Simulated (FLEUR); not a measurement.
Ti2O:

```
Ti O
1.0
     2.91940    0.00000    0.00000
    -1.45970    2.52827    0.00000
     0.00000    0.00000    4.71300
Ti O
2 1
Direct
  0.33333 0.66667 0.72126
  0.66667 0.33333 0.27874
  0.00000 0.00000 0.00000
```

- Program: FLEUR MaX-R8.1 (patched build s14)
- Task: single point
- Functional: PBE
- Potentials or basis: all-electron
- Basis: FLAPW
- Kmax: 4.46 1/bohr
- k mesh: 10 × 10 × 6
- Occupations: fermi-dirac, width 0.05 eV
- Spin: no spin polarisation
- Gmax: 13.8 1/bohr
- Muffin-tin radii: Ti 2.06, O 1.57 bohr
- lmax: Ti 8, O 8
- Local orbitals a species: Ti 5, O 3
- Max iterations: 60
- Mixing factor: 0.05
- Mixer: Anderson
- Mixer history: 15
- Density convergence: 1e-05 me/bohr^3

On this cell: largest force 1.114 eV/Å; band gap on the k mesh none (metal or under the smearing width).

The same run follows on a disturbed copy (atoms moved at random, drawn with an rms of 0.05 Å):

```
Ti O
1.0
     2.91940    0.00000    0.00000
    -1.45970    2.52827    0.00000
     0.00000    0.00000    4.71300
Ti O
2 1
Cartesian
  0.0328 1.6730 3.4365
  1.4610 0.8678 1.3371
  0.0205 0.0285 0.0058
```

Problem. What does the disturbed cell give?

Solution. The energy (extrapolated to zero smearing) moves by -1.4 meV/atom; largest force 1.119 eV/Å; band gap on the k mesh none (metal or under the smearing width).

Forces on the atoms (eV/Å):
```
Ti  -0.079  0.211  0.782
Ti   0.108 -0.005 -1.113
O   -0.030 -0.207  0.333
```

Caveats: semilocal functionals often make such compounds metallic where correlation or magnetic order opens a gap, which also shifts bond lengths; forces of over 1 eV/Å show positions far from the minimum, so gaps and moduli don't describe the material at rest (some runs).

Cost: of two timed runs behind this (PBE single point; inputs of 3 atoms), the shorter took 72 s of wall time and the longer 12 min, on one thread of AMD EPYC 9R45 (Zen 5). Launch command: `inpgen -f crystal.txt -profile fastHighL; fleur`. The hosts were shared, so the times are rough.
